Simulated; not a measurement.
Point defect: H interstitial in AlAs

These are results of DFT PBE, scalar-relativistic, plane waves, PAW, not measurements. Run with 420 eV cutoff, 2×2×2 k-mesh, Gaussian smearing of 0.01 eV, collinear spin in charge 0 alone.

Host crystal, relaxed:

```cif
data_structure
_symmetry_space_group_name_H-M 'P 1'
_symmetry_Int_Tables_number 1
_cell_length_a 4.0417
_cell_length_b 4.0417
_cell_length_c 6.6412
_cell_angle_alpha 90.000
_cell_angle_beta 90.000
_cell_angle_gamma 120.000
_cell_volume 93.95
loop_
_atom_site_label
_atom_site_type_symbol
_atom_site_fract_x
_atom_site_fract_y
_atom_site_fract_z
_atom_site_occupancy
Al1 Al 0.33333 0.66667 0.00070 1
Al2 Al 0.66667 0.33333 0.50070 1
As1 As 0.33333 0.66667 0.37530 1
As2 As 0.66667 0.33333 0.87530 1
```

Supercell of 48 atoms, rows in host cell vectors: 2 2 1; -2 0 1; 0 -2 1. Atoms relax at the host's cell, keeping the symmetry that the supercell leaves at the site. The cell is small, so energies carry finite-size errors of tenths of an eV. The host's Kohn–Sham gap is 1.70 eV. Atoms are taken from and returned to the elements' standard states. Charged cells are corrected for image charges with the computed static dielectric tensor (mean 11.5) and aligned with the host's potential at far atoms (alignment terms reach 0.04 eV). No band-filling term is added, and the Fermi level counts from the host's valence band top.

Defect: H interstitial at (0.000, 0.000, 0.179) of the host cell.

(1) What is the formation energy of the neutral defect?

(2) Does the neutral defect carry a moment, and how do its surroundings relax?

(3) Charges +1, 0, -1 were computed. Which is stable where in the gap?

Answers

(1) 1.90 eV.

(2) It changes the cell's moment by 1.00 μB. The nearest neighbours before are 3 Al at 2.62 Å, 3 As at 2.67 Å, 3 As at 3.08 Å; after relaxation the atoms near the site are 3 Al at 2.24 Å, 3 As at 2.75 Å; the largest move is 0.71 Å.

(3) Among the charges computed the stable one is +1 at the valence band top, changing to -1 at 0.08 eV. In charge 0 the cell has partly filled bands: a level of the defect may be part filled, the carrier may sit in the host's bands, or levels may cross between the k points, so transitions that involve it are doubtful. Other sites of the defect weren't tried. Levels between neighbouring charges: (+1/0) 0.12 eV, (0/-1) 0.03 eV.

Timing: 7 of the runs behind this took 1.9 s to 8.8 min of wall time each (median 27 s), on 1 to 4 threads of Arm Neoverse V1 (where recorded). For example: PBE single point (48 atoms), 27 s on 4 threads; PBE relaxation (3 runs, 49 atoms), 2.6 to 8.8 min each on 4 threads. Launch command of the longest: `dft run input.yaml --threads 4 --pin off --max-ram 10240MiB --backend cpu --events-out ev --progress --plain --runs-dir out`. Each time covers all that its run computed. Some machines were shared, and the program was a development build.
